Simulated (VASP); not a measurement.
Here is a VASP 6.6.1 calculation.

POSCAR

```
SrGaGeH
1.0
    4.2433700000      0.0000000000      0.0000000000
   -2.1216850000      3.6748710000      0.0000000000
    0.0000000000      0.0000000000      4.9941340000
Sr H Ge Ga
1 1 1 1
Direct
    0.0000000000      0.0000000000      0.0000000000
    0.6667000000      0.3333000000      0.9056000000
    0.3333000000      0.6667000000      0.4402000000
    0.6667000000      0.3333000000      0.5585000000
```

File INCAR.step1:

```
SYSTEM = SrGaGeH
PREC     = Accurate       ! precision mode
ENCUT    = 520            ! plane-wave cutoff, eV
ISMEAR   = 0              ! smearing method
SIGMA    = 0.005          ! smearing width, eV
LREAL    = .FALSE.        ! projectors in reciprocal space
LASPH    = .TRUE.         ! aspherical terms in the spheres
NELM     = 60             ! most SCF steps
NBANDS   = 27             ! bands
GGA      = PE             ! functional
ALGO     = Normal         ! electronic algorithm
EDIFF    = 1E-4           ! SCF threshold, eV
LWAVE    = .TRUE.         ! write WAVECAR
LCHARG   = .FALSE.        ! write CHGCAR
```

Contents of INCAR.step2:

```
SYSTEM = SrGaGeH
PREC     = Accurate       ! precision mode
ENCUT    = 520            ! plane-wave cutoff, eV
EDIFF    = 1E-6           ! SCF threshold, eV
ISMEAR   = 0              ! smearing method
SIGMA    = 0.005          ! smearing width, eV
LREAL    = .FALSE.        ! projectors in reciprocal space
LASPH    = .TRUE.         ! aspherical terms in the spheres
NELM     = 60             ! most SCF steps
ALGO     = Normal         ! electronic algorithm
ISIF     = 2              ! what is computed and relaxed
LWAVE    = .FALSE.        ! write WAVECAR
LCHARG   = .FALSE.        ! write CHGCAR
METAGGA  = R2SCAN         ! meta-GGA
LMIXTAU  = .TRUE.       
NBANDS   = 27             ! bands
ISTART   = 1
```

The input KPOINTS:

```
regular mesh
0
G
  5 5 4
  0 0 0
```

Potentials or basis: VASP PAW PBE potentials, release 64 (Sr_sv, H, Ge_d, Ga_d).

Run with:

```console
$ cat potpaw_PBE.64/Sr_sv/POTCAR potpaw_PBE.64/H/POTCAR potpaw_PBE.64/Ge_d/POTCAR potpaw_PBE.64/Ga_d/POTCAR > POTCAR
$ cp INCAR.step1 INCAR
$ mpirun -np 1 vasp_std > vasp.out
$ cp INCAR.step2 INCAR
$ mpirun -np 1 vasp_std > vasp.out
```

Problem. What does it give for the largest force?

Solution. 0.050 eV/Å.

Problem. What does it give for the band gap on the k mesh?

Solution. 0.79 eV, direct.

Stress tensor (GPa, compression positive):
```
-1.10  0.00  0.00
 0.00 -1.09  0.00
 0.00  0.00 -0.61
```

Caveat: the PAW data sets were made with another functional, which shifts forces and pressure a little; an odd mesh through Γ misses points on the zone boundary, where band edges often lie.

Cost: the r2SCAN single point behind this (4 atoms in its input) needed 78 s on one MPI rank of Intel Xeon 6975P-C (Granite Rapids). The host was shared, so the time is rough.
